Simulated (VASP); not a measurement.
# CaMg under changes of volume

One of the cells (33.399 Å³/atom); the others are scaled copies at fixed shape and fractional positions:

```
Ca Mg
1.0
     1.84086    1.06282    5.69033
    -1.84086    1.06282    5.69033
     0.00000   -2.12564    5.69033
Ca Mg
1 1
Direct
  0.00000 0.00000 0.00000
  0.50000 0.50000 0.50000
```

The cell comes from a database or a generator and needn't be the stable form of this composition.

- Program: VASP 6.6.1
- Functional: PBE
- Potentials or basis: VASP PAW PBE potentials, release 64 (Ca_sv, Mg)
- Cutoff: 520 eV
- k mesh: 9 × 9 × 9
- Occupations: fermi-dirac, width 0.05 eV
- Spin: no spin polarisation

```csv
volume (Å³/atom),energy over the lowest point (meV/atom),pressure (GPa)
30.780,8.80,1.5
31.435,?,?
32.090,0.52,0.5
33.399,0.00,-0.4
34.054,2.25,-0.8
34.709,5.99,-1.1
```

Problem. What does the run at 31.435 Å³/atom give?

Solution. Energy over the lowest point 3.60 meV/atom; pressure 1.0 GPa.

Worked out: A Birch-Murnaghan fit of order 3 (a polynomial in V^(-2/3)) to the other rows has its minimum at 32.83 Å³/atom with B0 = V·E''(V) = 21 GPa and B' = 3.4 at fixed shape and positions, which overstates the stiffness. It gives 3.60 meV/atom at 31.435 Å³/atom, against the run's 3.60, and -dE/dV = 1.0 GPa, against 1.0.

Energies are extrapolated to zero smearing.

Time and hardware: 6 timed runs behind this (PBE equation of state; inputs of 2 atoms) needed 3.1 to 4.3 min of wall time each (median 3.9 min), on one MPI rank of Intel Xeon Platinum 8488C (Sapphire Rapids). Launch command: `mpirun -np 1 vasp_std > vasp.out`. The hosts were shared with other jobs, which can slow a run.
